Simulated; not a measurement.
MoTe2 (P-6m2) from a database structure, relaxed with r2SCAN+rVV10. It is hexagonal, P-6m2 (No. 187); a = 3.537 Å, c = 7.827 Å in the conventional setting, 28.27 Å³ an atom. Te has 3 Mo at 2.72 Å; Mo has 6 Te at 2.72 Å.

```cif
data_structure
_symmetry_space_group_name_H-M 'P-6m2'
_symmetry_Int_Tables_number 187
_cell_length_a 3.5371
_cell_length_b 3.5371
_cell_length_c 7.8269
_cell_angle_alpha 90.000
_cell_angle_beta 90.000
_cell_angle_gamma 120.000
_cell_volume 84.80
loop_
_atom_site_label
_atom_site_type_symbol
_atom_site_symmetry_multiplicity
_atom_site_Wyckoff_symbol
_atom_site_fract_x
_atom_site_fract_y
_atom_site_fract_z
_atom_site_occupancy
Te1 Te 2 h 0.33333 0.66667 0.77052 1
Mo1 Mo 1 a 0.00000 0.00000 0.00000 1
```

4 runs of a PAW code on this cell differ in the functional (and in the settings that go with it). Levels are in eV from each run's valence top; v1 is the last filled band, c1 the first empty one.

Run A, mean stress -3.3 GPa (compression positive):

| point | v2 | v1 | c1 | c2 |
| --- | --- | --- | --- | --- |
| Γ | -0.90 | -0.77 | 3.11 | 3.11 |
| M | -0.89 | -0.36 | 1.39 | 1.62 |
| K | -1.46 | -0.08 | 1.05 | 2.07 |
| A | -0.91 | -0.15 | 3.03 | 3.03 |
| L | -0.60 | -0.30 | 1.40 | 1.80 |
| H | -2.02 | 0.00 | 1.07 | 1.67 |

Run B, mean stress -1.4 GPa (compression positive):

| point | v2 | v1 | c1 | c2 |
| --- | --- | --- | --- | --- |
| Γ | -1.08 | -0.92 | 4.39 | 4.39 |
| M | -1.11 | -0.49 | 2.53 | 2.86 |
| K | -1.81 | -0.08 | 2.13 | 3.27 |
| A | -1.09 | -0.24 | 4.31 | 4.31 |
| L | -0.79 | -0.43 | 2.54 | 3.07 |
| H | -2.45 | 0.00 | 2.15 | 2.83 |

Run C, mean stress -1.3 GPa (compression positive):

| point | v2 | v1 | c1 | c2 |
| --- | --- | --- | --- | --- |
| Γ | -1.06 | -0.87 | 3.71 | 3.71 |
| M | -1.08 | -0.49 | 1.86 | 2.17 |
| K | -1.78 | -0.07 | 1.48 | 2.59 |
| A | -1.07 | -0.21 | 3.62 | 3.62 |
| L | -0.77 | -0.43 | 1.88 | 2.37 |
| H | -2.41 | 0.00 | 1.50 | 2.16 |

Run D, mean stress +1.0 GPa (compression positive):

| point | v2 | v1 | c1 | c2 |
| --- | --- | --- | --- | --- |
| Γ | -1.01 | -0.79 | 3.23 | 3.23 |
| M | -0.96 | -0.48 | 1.47 | 1.74 |
| K | -1.64 | -0.07 | 1.14 | 2.17 |
| A | -1.02 | -0.18 | 3.15 | 3.15 |
| L | -0.67 | -0.42 | 1.49 | 1.92 |
| H | -2.22 | 0.00 | 1.16 | 1.78 |

Q: Match the runs to LDA, r2SCAN, HSE06, PBE0.

A: A is LDA, B is PBE0, C is HSE06, D is r2SCAN. In order of the gap: LDA 0.99, r2SCAN 1.11, HSE06 1.44, PBE0 2.09 eV.

The values are computed, spin-unpolarised, and not measurements.

Spin-orbit coupling is left out, which matters wherever the heavy atoms make up the band edges.

The stress of a hybrid is loosely converged in these runs.

The meshes of the hybrids are coarse, so their gaps aren't converged to the digits shown.

Timing: 7 timed runs behind this (inputs of 3 atoms) needed 7 s to 3.3 min of wall time each (median 71 s), on 2 threads of Arm Neoverse V1. Among them: LDA single point, 7 s; PBE band structure, 11 s; r2SCAN single point, 15 s; PBE0 single point, 71 s; HSE06 single point, 72 s; r2SCAN+rVV10 relaxation, 1.7 min. Launch command: `dft run input.yaml --threads 2 --pin off --max-ram 2211MiB --backend cpu --events-out ev --progress --plain --runs-dir out`. This isn't a like-for-like benchmark. The hosts were shared, so the times are rough. The program was a development build.
